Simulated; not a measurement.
Relativistic treatment of ZrOs

```
Zr Os
1.0
     3.26300    0.00000    0.00000
     0.00000    3.26300    0.00000
     0.00000    0.00000    3.26300
Zr Os
1 1
Direct
  0.50000 0.50000 0.50000
  0.00000 0.00000 0.00000
```

Atoms are numbered in the order listed.

Conventional cell: a = 3.263 Å, b = 3.263 Å, c = 3.263 Å, α = 90.00°, β = 90.00°, γ = 90.00°. Around Zr (atom 1) lie 8 Os at 2.83 Å. Os (atom 2) has 8 Zr at 2.83 Å as nearest neighbours.

The cell is COD entry 1523503, as deposited and not checked against the literature; nothing was relaxed.

One fixed cell is solved with PBE by full-potential LAPW under different relativistic treatments. Pressure is positive in compression.

Settings: a Γ-centred 13×13×13 k mesh, Fermi–Dirac smearing of 0.03 eV, basis error target 0.25 meV/atom, no spin polarisation.

| setting | P (GPa) |
| --- | --- |
| scalar-relativistic | 3.86 |
| non-relativistic | ? |
| with spin–orbit coupling | ? |
| scalar-relativistic, inner shells corrected to Dirac | 3.91 |

(1) What belongs in the row "non-relativistic", column "P (GPa)"?

(2) Fill in "P (GPa)" for the row "with spin–orbit coupling".

Answers

(1) 13.26.

(2) 4.12.

Timing: 4 timed runs behind this (inputs of 2 atoms) took 34 s to 9.3 min of wall time each, on one thread of Intel Xeon 6975P-C (Granite Rapids), where recorded. Some hosts were shared with other jobs. The program was a development build.
